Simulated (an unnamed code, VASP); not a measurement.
# Na2S: VASP beside the unnamed code

```
Na S
1.0
     0.00000    3.35309    3.35309
     3.35309    0.00000    3.35309
     3.35309    3.35309    0.00000
Na S
2 1
Direct
  0.25000 0.25000 0.25000
  0.75000 0.75000 0.75000
  0.00000 0.00000 0.00000
```

Alike in both runs: task single point; functional PBE; k mesh 6 × 6 × 6; occupations gaussian, width 0.02 eV; no spin polarisation.

|  | VASP | unnamed code |
| --- | --- | --- |
| version | VASP 6.6.1 | unnamed code |
| potentials or method | VASP PAW PBE potentials, release 64 (Na_pv, S) | scalar-relativistic, plane waves, PAW |
| plane-wave cutoff (eV) | 520 | 420 |
| valence electrons in the cell | 20 | 24 |

```tsv
	VASP	unnamed code	unnamed code less VASP
gap on the k mesh at the Fermi level (eV)	2.25	2.25	+0.002
least direct gap on the mesh (eV)	2.25	2.25	+0.002
pressure (GPa)	-1.5	-1.5	0.00
```

With one functional, cell and mesh, what is left measures potentials, basis and numerics. The two sets of potentials don't hold the same shells in valence.

Time and hardware:

|  | VASP | unnamed code |
| --- | --- | --- |
| wall time | not given | 3 s |
| run on | 1 core | 1 thread |
| processor | Intel Xeon Platinum 8375C (Ice Lake) | not recorded |
| launch command | `mpirun -np 1 vasp_std > vasp.out` | `dft run input.yaml --threads 1 --pin off --max-ram 1331MiB --backend cpu --events-out ev --progress --plain --runs-dir out` |

Each time is that of a single run on a shared host, so it is rough. A time includes anything else that the run computed. The unnamed code was a development build. These times show the scale of the cost.
